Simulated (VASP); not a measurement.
# Sr3SnO (Pm-3m) in VASP: notebook

The runs below take Sr3SnO through band structure, with PBE, LDA, LAK.

Everything below comes from runs of VASP 6.6.1. Logs are shortened: lines on timing, memory, paths and dates and some standing lists are left out, and cuts for length are marked.

## (1) The crystal as given

It takes space group Pm-3m (No. 221, cubic). Conventional cell: a = 5.120 Å, b = 5.120 Å, c = 5.120 Å, α = 90.00°, β = 90.00°, γ = 90.00°. Sn (site symmetry m-3m) has 12 Sr at 3.62 Å as nearest neighbours. Around Sr (site symmetry 4/mmm) lie 2 O at 2.56 Å. O (site symmetry m-3m) is surrounded by 6 Sr at 2.56 Å.

## (2) Band structure, PBE

File INCAR:

```
  ALGO = Normal
  EDIFF = 1E-6
  ENCUT = 500
  GGA = PE
  ISIF = 2
  ISMEAR = -1
  LASPH = T
  LCHARG = F
  LREAL = F
  LWAVE = F
  NBANDS = 28
  NELM = 100
  PREC = Accurate
  SIGMA = 0.05
```

File KPOINTS:

```
k-points
0
Gamma
  5 5 5
```

File POSCAR:

```
Sr3SnO
1.0
    5.1200000000      0.0000000000      0.0000000000
    0.0000000000      5.1200000000      0.0000000000
    0.0000000000      0.0000000000      5.1200000000
Sn Sr O
1 3 1
Direct
    0.0000000000      0.0000000000      0.0000000000
    0.5000000000      0.5000000000      0.0000000000
    0.5000000000      0.0000000000      0.5000000000
    0.0000000000      0.5000000000      0.5000000000
    0.5000000000      0.5000000000      0.5000000000
```

File KPOINTS_OPT:

```
path GXMGRX,MR
10
line-mode
reciprocal
 0.0000000000  0.0000000000  0.0000000000  G
 0.0000000000  0.5000000000  0.0000000000  X

 0.0000000000  0.5000000000  0.0000000000  X
 0.5000000000  0.5000000000  0.0000000000  M

 0.5000000000  0.5000000000  0.0000000000  M
 0.0000000000  0.0000000000  0.0000000000  G

 0.0000000000  0.0000000000  0.0000000000  G
 0.5000000000  0.5000000000  0.5000000000  R

 0.5000000000  0.5000000000  0.5000000000  R
 0.0000000000  0.5000000000  0.0000000000  X

 0.5000000000  0.5000000000  0.0000000000  M
 0.5000000000  0.5000000000  0.5000000000  R
```

Potentials or basis: VASP PAW PBE potentials, release 64 (Sn, Sr_sv, O).

Launch:

```console
$ cat potpaw_PBE.64/Sn/POTCAR potpaw_PBE.64/Sr_sv/POTCAR potpaw_PBE.64/O/POTCAR > POTCAR
$ mpirun -np 1 vasp_std > vasp.out
```

OUTCAR:

```text
EDIFF = 1E-6
   ENCUT = 500
   GGA = PE
   ISIF = 2
   ISMEAR = -1
   LASPH = T
   LREAL = F
   NELM = 100
   PREC = Accurate

 ion  position               nearest neighbor table
   1  0.000  0.000  0.000-   2 3.62   3 3.62   4 3.62   3 3.62   4 3.62   2 3.62   4 3.62   4 3.62
                             2 3.62   3 3.62   3 3.62   2 3.62
   2  0.500  0.500  0.000-   5 2.56   5 2.56   4 3.62   1 3.62   3 3.62   4 3.62   3 3.62   1 3.62
                             3 3.62   3 3.62   1 3.62   4 3.62   4 3.62   1 3.62
   3  0.500  0.000  0.500-   5 2.56   5 2.56   4 3.62   1 3.62   1 3.62   2 3.62   2 3.62   4 3.62
                             2 3.62   2 3.62   1 3.62   4 3.62   1 3.62   4 3.62
   4  0.000  0.500  0.500-   5 2.56   5 2.56   3 3.62   1 3.62   1 3.62   2 3.62   1 3.62   3 3.62
                             1 3.62   2 3.62   3 3.62   2 3.62   2 3.62   3 3.62
   5  0.500  0.500  0.500-   2 2.56   3 2.56   4 2.56   2 2.56   3 2.56   4 2.56

  LATTYP: Found a simple cubic cell.
 ALAT       =     5.1200000000

  Lattice vectors:

 A1 = (   5.1200000000,   0.0000000000,   0.0000000000)
 A2 = (   0.0000000000,   5.1200000000,   0.0000000000)
 A3 = (   0.0000000000,   0.0000000000,   5.1200000000)

Analysis of symmetry for initial positions (statically):
=====================================================================
 Subroutine PRICEL returns:
 Original cell was already a primitive cell.

 Routine SETGRP: Setting up the symmetry group for a
 simple cubic supercell.

 Subroutine GETGRP returns: Found 48 space group operations
 (whereof 48 operations were pure point group operations)
 out of a pool of 48 trial point group operations.

The static configuration has the point symmetry O_h .

Analysis of symmetry for dynamics (positions and initial velocities):
=====================================================================
 Subroutine PRICEL returns:
 Original cell was already a primitive cell.

 Routine SETGRP: Setting up the symmetry group for a
 simple cubic supercell.

 Subroutine GETGRP returns: Found 48 space group operations
 (whereof 48 operations were pure point group operations)
 out of a pool of 48 trial point group operations.

The dynamic configuration has the point symmetry O_h .

 Subroutine INISYM returns: Found 48 space group operations
 (whereof 48 operations are pure point group operations),
 and found     1 'primitive' translations

----------------------------------------------------------------------------------------

[... 86 lines left out ...]
   NSW    =      0    number of steps for IOM
   IBRION =     -1    ionic relax: 0-MD 1-quasi-New 2-CG
   NFREE  =      0    steps in history (QN), initial steepest desc. (CG)
   ISIF   =      2    stress and relaxation
   ISYM   =      2    0-nonsym 1-usesym 2-fastsym
   POTIM  = 0.5000    time-step for ionic-motion
   TEBEG  =    0.0;   TEEND  =   0.0 temperature during run
   PSTRESS=    0.0 pullay stress
   NELECT =      40.0000    total number of electrons
   NUPDOWN=      -1.0000    fix difference up-down
   EMIN   =  10.00;   EMAX   =-10.00  energy-range for DOS
   EFERMI =   0.00;   METHOD = LEGACY
   ISMEAR =    -1;   SIGMA  =   0.05  broadening in eV -4-tet -1-fermi 0-gaus
   EFERMI_NEDOS =   21; number of points for ismear=-14 and -15
   IALGO  =     38    algorithm
   IMIX   =      4    mixing-type and parameters
     AMIX     =   0.40;   BMIX     =  1.00
     AMIX_MAG =   1.60;   BMIX_MAG =  1.00
  volume/ion in A,a.u.               =      26.84       181.15
  Fermi-wavevector in a.u.,A,eV,Ry     =   1.093515  2.066444 16.269517  1.195776
  Thomas-Fermi vector in A             =   2.229802
   LORBIT       =      0    0 simple, 1 ext, 2 COOP (PROOUT), +10 PAW based schemes
   GGA     = PE    functional components
   LHFCALC =     F    Hartree Fock is set to
   AEXX    =    0.0000 exact exchange contribution
   IVDW    =     0    specifies the selected vdW correction
   LEPSILON=     F    determine dielectric tensor
   LRPA    =     F    only Hartree local field effects (RPA)
 non-spin polarized calculation
  energy-cutoff  :      500.00
  volume of cell :      134.22
 maximum number of plane-waves:      3430
 NGX is ok and might be reduce to    40
   NGX = 19   NGY = 19   NGZ = 19

 number of electron      40.0000006 magnetization

 Free energy of the ion-electron system (eV)
  ---------------------------------------------------
  ext. energy  EPLUGINS =         0.00000000
  ---------------------------------------------------
  free energy    TOTEN  =       -21.18616410 eV

  energy without entropy =      -21.18352919  energy(sigma->0) =      -21.18484665

 E-fermi :   3.9283     XC(G=0):  -9.3165

 val. band max:        3.7201511934   @ k =   0.0000   0.0000   0.0000
 cond. band min:       4.0033386695   @ k =   0.0000   0.0000   0.0000
 fundamental gap:      0.2831874761
 Fermi energy:         3.9283271961

 k-point     1 :       0.0000    0.0000    0.0000
  band No.  band energies     occupation
      1     -32.0351      2.00000
      2     -31.9080      2.00000
      3     -31.9080      2.00000
      4     -14.5038      2.00000
      5     -14.4077      2.00000
      6     -14.4077      2.00000
[... 299 lines left out ...]
     27       7.5337      0.00000
     28       8.4398      0.00000

------------------------ aborting loop because EDIFF is reached ----------------------------------------

  FORCE on cell =-STRESS in cart. coord.  units (eV):
  Direction    XX          YY          ZZ          XY          YZ          ZX
  --------------------------------------------------------------------------------------
  -------------------------------------------------------------------------------------
  Total        1.4191793      1.4191793      1.4191793     -0.0000000     -0.0000000      0.0000000
  in kB       16.9409577     16.9409577     16.9409577     -0.0000000     -0.0000000      0.0000000
  external PRESSURE =      16.9409577 kB  Pullay stress =       0.0000000 kB

 VOLUME and BASIS-vectors are now :
 -----------------------------------------------------------------------------
  energy-cutoff  :      500.00
  volume of cell :      134.22
      direct lattice vectors                 reciprocal lattice vectors
     5.120000000  0.000000000  0.000000000     0.195312500  0.000000000  0.000000000
     0.000000000  5.120000000  0.000000000     0.000000000  0.195312500  0.000000000
     0.000000000  0.000000000  5.120000000     0.000000000  0.000000000  0.195312500

 POSITION                                       TOTAL-FORCE (eV/Angst)
 -----------------------------------------------------------------------------------
      0.00000      0.00000      0.00000         0.000000      0.000000      0.000000
      2.56000      2.56000      0.00000         0.000000      0.000000      0.000000
      2.56000      0.00000      2.56000         0.000000      0.000000      0.000000
      0.00000      2.56000      2.56000         0.000000      0.000000      0.000000
      2.56000      2.56000      2.56000         0.000000      0.000000      0.000000
 -----------------------------------------------------------------------------------
    total drift:                                0.000000      0.000000     -0.000000

  FREE ENERGIE OF THE ION-ELECTRON SYSTEM (eV)
  ---------------------------------------------------
  free  energy   TOTEN  =       -21.1861640976 eV

  energy  without entropy=      -21.1835291939  energy(sigma->0) =      -21.18484665
```

OSZICAR:

```text
N       E                     dE             d eps       ncg     rms          rms(c)
DAV:   1     0.246589340830E+03    0.24659E+03   -0.19158E+04   560   0.124E+03
DAV:   2    -0.231946221342E+01   -0.24891E+03   -0.24400E+03   716   0.287E+02
DAV:   3    -0.231981701815E+02   -0.20879E+02   -0.20788E+02   832   0.698E+01
DAV:   4    -0.240271649176E+02   -0.82899E+00   -0.82622E+00   812   0.125E+01
DAV:   5    -0.240481385823E+02   -0.20974E-01   -0.20971E-01   776   0.172E+00    0.278E+01
DAV:   6    -0.212841291444E+02    0.27640E+01   -0.15559E+01   664   0.143E+01    0.245E+01
DAV:   7    -0.212180684154E+02    0.66061E-01   -0.14956E+00   668   0.521E+00    0.130E+01
DAV:   8    -0.211873014175E+02    0.30767E-01   -0.23091E-01   708   0.276E+00    0.104E+00
DAV:   9    -0.211849045746E+02    0.23968E-02   -0.57959E-02   752   0.953E-01    0.360E-01
DAV:  10    -0.211859719867E+02   -0.10674E-02   -0.81107E-03   680   0.380E-01    0.183E-01
[... 47 further cycles ...]
DAV:   8    -0.466408830545E+04   -0.69748E-06      624
       N       E                     dE             ncg
DAV:   1    -0.213764282653E+04   -0.13308E+05      560
DAV:   2    -0.447135756835E+04   -0.23337E+04      688
DAV:   3    -0.466571915539E+04   -0.19436E+03      912
DAV:   4    -0.467379657907E+04   -0.80774E+01      800
DAV:   5    -0.467402760197E+04   -0.23102E+00      792
DAV:   6    -0.467403123540E+04   -0.36334E-02      800
DAV:   7    -0.467403132377E+04   -0.88367E-04      792
DAV:   8    -0.467403132556E+04   -0.17962E-05      588
DAV:   9    -0.467403132568E+04   -0.11878E-06      552
```

stdout:

```text
POSCAR found type information on POSCAR SnSrO
 POSCAR found :  3 types and       5 ions
 scaLAPACK will be used
 LDA part: xc-table for (Slater+PW92), standard interpolation
 POSCAR, INCAR and KPOINTS ok, starting setup
 FFT: planning ... GRIDC
 FFT: planning ... GRID_SOFT
 FFT: planning ... GRID
 WAVECAR not read
 entering main loop
 Start KPOINTS_OPT (optional k-point list driver)
k-point batch [1-10\60]
k-point batch [11-20\60]
k-point batch [21-30\60]
k-point batch [31-40\60]
k-point batch [41-50\60]
k-point batch [51-60\60]
```

It took 1.9 min on 1 thread of Intel Xeon Platinum 8259CL at 2.50GHz (Skylake/Cascade Lake), shared host; peak memory 0.27 GiB.

What came out:

* Free energy: -21.1862 eV
* Pressure: 1.7 GPa
* Band gap along the path: none (metal or under the smearing width)

Levels at the corners of the path, in eV from the Fermi level:
```tsv
point	band 18	band 19	band 20	band 21	band 22	band 23
Γ	-0.21	-0.21	0.08	0.08	0.08	0.56
X	-2.94	-0.87	-0.87	1.08	1.08	2.25
X	-2.94	-0.87	-0.87	1.08	1.08	2.25
M	-2.02	-2.02	-1.18	1.61	2.21	2.21
M	-2.02	-2.02	-1.18	1.61	2.21	2.21
Γ	-0.21	-0.21	0.08	0.08	0.08	0.56
Γ	-0.21	-0.21	0.08	0.08	0.08	0.56
R	-1.09	-1.09	-1.09	0.84	0.84	0.84
R	-1.09	-1.09	-1.09	0.84	0.84	0.84
X	-2.94	-0.87	-0.87	1.08	1.08	2.25
M	-2.02	-2.02	-1.18	1.61	2.21	2.21
R	-1.09	-1.09	-1.09	0.84	0.84	0.84
```

Caveat: spin-orbit coupling is left out, which moves the levels of the heavy elements.

## (3) Band structure, PBE

POSCAR is that of step 2.

File INCAR.step1:

```
SYSTEM = Sr3SnO
  PREC = Accurate
  ENCUT = 600
  EDIFF = 1E-6
  ISMEAR = -1
  SIGMA = 0.05
  LREAL = .FALSE.
  LASPH = .TRUE.
  NELM = 80
  ALGO = Normal
  ISIF = 2
  LWAVE = .FALSE.
  LCHARG = .TRUE.
  GGA = PE
```

File KPOINTS.step1:

```
Automatic mesh
0
G
  5 5 5
  0 0 0
```

File INCAR.step2:

```
SYSTEM = Sr3SnO
  PREC = Accurate
  ENCUT = 600
  EDIFF = 1E-6
  ISMEAR = 0
  SIGMA = 0.05
  LREAL = .FALSE.
  LASPH = .TRUE.
  NELM = 80
  ALGO = Normal
  ISIF = 2
  LWAVE = .FALSE.
  LCHARG = .FALSE.
  GGA = PE
  ICHARG = 11
```

File KPOINTS.step2:

```
path GXMGRX,MR
20
line-mode
reciprocal
 0.0000000000  0.0000000000  0.0000000000  G
 0.0000000000  0.5000000000  0.0000000000  X

 0.0000000000  0.5000000000  0.0000000000  X
 0.5000000000  0.5000000000  0.0000000000  M

 0.5000000000  0.5000000000  0.0000000000  M
 0.0000000000  0.0000000000  0.0000000000  G

 0.0000000000  0.0000000000  0.0000000000  G
 0.5000000000  0.5000000000  0.5000000000  R

 0.5000000000  0.5000000000  0.5000000000  R
 0.0000000000  0.5000000000  0.0000000000  X

 0.5000000000  0.5000000000  0.0000000000  M
 0.5000000000  0.5000000000  0.5000000000  R
```

Potentials or basis: VASP PAW PBE potentials, release 64 (Sn_d_GW, Sr_sv_GW, O_GW).

Launch:

```console
$ cat potpaw_PBE.64/Sn_d_GW/POTCAR potpaw_PBE.64/Sr_sv_GW/POTCAR potpaw_PBE.64/O_GW/POTCAR > POTCAR
$ cp INCAR.step1 INCAR
$ cp KPOINTS.step1 KPOINTS
$ mpirun -np 1 vasp_std > vasp.out
$ cp INCAR.step2 INCAR
$ cp KPOINTS.step2 KPOINTS
$ mpirun -np 1 vasp_std > vasp.out
```

Wall time 8.3 min (1 thread of Intel Xeon Platinum 8259CL at 2.50GHz (Skylake/Cascade Lake), shared host); peak memory 0.78 GiB.

Results (log left out):

| Property | Result |
| --- | --- |
| Band gap along the path | none (metal or under the smearing width) |

Levels at the corners of the path, in eV from the Fermi level:
| point | band 21 | band 22 | band 23 | band 24 | band 25 | band 26 | band 27 | band 28 | band 29 | band 30 |
| --- | --- | --- | --- | --- | --- | --- | --- | --- | --- | --- |
| Γ | -3.54 | -3.54 | -0.19 | -0.19 | 0.06 | 0.06 | 0.06 | 0.58 | 0.58 | 0.58 |
| X | -3.66 | -3.66 | -2.94 | -0.87 | -0.87 | 1.09 | 1.10 | 2.24 | 2.40 | 2.74 |
| X | -3.66 | -3.66 | -2.94 | -0.87 | -0.87 | 1.09 | 1.10 | 2.24 | 2.40 | 2.73 |
| M | -4.82 | -3.80 | -2.02 | -2.02 | -1.18 | 1.60 | 2.23 | 2.23 | 2.25 | 2.26 |
| M | -4.82 | -3.80 | -2.02 | -2.02 | -1.18 | 1.60 | 2.23 | 2.24 | 2.25 | 2.27 |
| Γ | -3.54 | -3.54 | -0.19 | -0.19 | 0.06 | 0.06 | 0.06 | 0.58 | 0.58 | 0.58 |
| Γ | -3.54 | -3.54 | -0.19 | -0.19 | 0.06 | 0.06 | 0.06 | 0.58 | 0.58 | 0.58 |
| R | -4.95 | -4.95 | -1.09 | -1.09 | -1.09 | 0.85 | 0.85 | 0.85 | 2.83 | 2.83 |
| R | -4.95 | -4.95 | -1.09 | -1.09 | -1.09 | 0.85 | 0.85 | 0.85 | 2.83 | 2.83 |
| X | -3.66 | -3.66 | -2.94 | -0.87 | -0.87 | 1.09 | 1.10 | 2.24 | 2.41 | 2.76 |
| M | -4.82 | -3.80 | -2.02 | -2.02 | -1.18 | 1.60 | 2.23 | 2.23 | 2.25 | 2.26 |
| R | -4.95 | -4.95 | -1.09 | -1.09 | -1.09 | 0.85 | 0.85 | 0.85 | 2.83 | 2.83 |

Caveat: the log is that of the step along the path at fixed density, whose energy, stress, charges and moments have no meaning; spin-orbit coupling is left out, which moves the levels of the heavy elements.

(Part 1 of 4 ends here.)
